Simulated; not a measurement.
**Property card for Ti2C**

The calculation used DFT PBE, scalar-relativistic, plane waves, PAW.

Cutoff 420 eV; k points 8×8×8 on the computed 12-atom cell (Γ-centred); Gaussian smearing, width 0.10 eV; no spin polarisation.

The structure is relaxed at this level of theory with its symmetry kept. Whether it is the stable form of this composition wasn't checked.

```
Ti C
1.0
     0.00000    4.31775    4.31775
     4.31775    0.00000    4.31775
     4.31775    4.31775    0.00000
Ti C
8 4
Direct
  0.85631 0.38123 0.38123
  0.38123 0.38123 0.38123
  0.38123 0.38123 0.85631
  0.86877 0.39369 0.86877
  0.86877 0.86877 0.86877
  0.39369 0.86877 0.86877
  0.86877 0.86877 0.39369
  0.38123 0.85631 0.38123
  0.62500 0.62500 0.62500
  0.12500 0.62500 0.62500
  0.62500 0.62500 0.12500
  0.62500 0.12500 0.62500
```

Formation energy from the elements' standard states (uncorrected)?

-0.664 eV/atom.

Density of states at the Fermi level?

5.79 states/eV per cell.

Löwdin character within 0.5 eV of the Fermi level?

Ti 3d 91 %.

Bulk modulus?

140 GPa.

Its pressure derivative?

4.3.

Time and hardware: 11 of the runs behind this (inputs of 2 to 12 atoms) took 2.5 to 50 s of wall time each (median 33 s), on 1 to 4 threads of Arm Neoverse V2 (where recorded). Some hosts were shared with other jobs. The program was a development build.
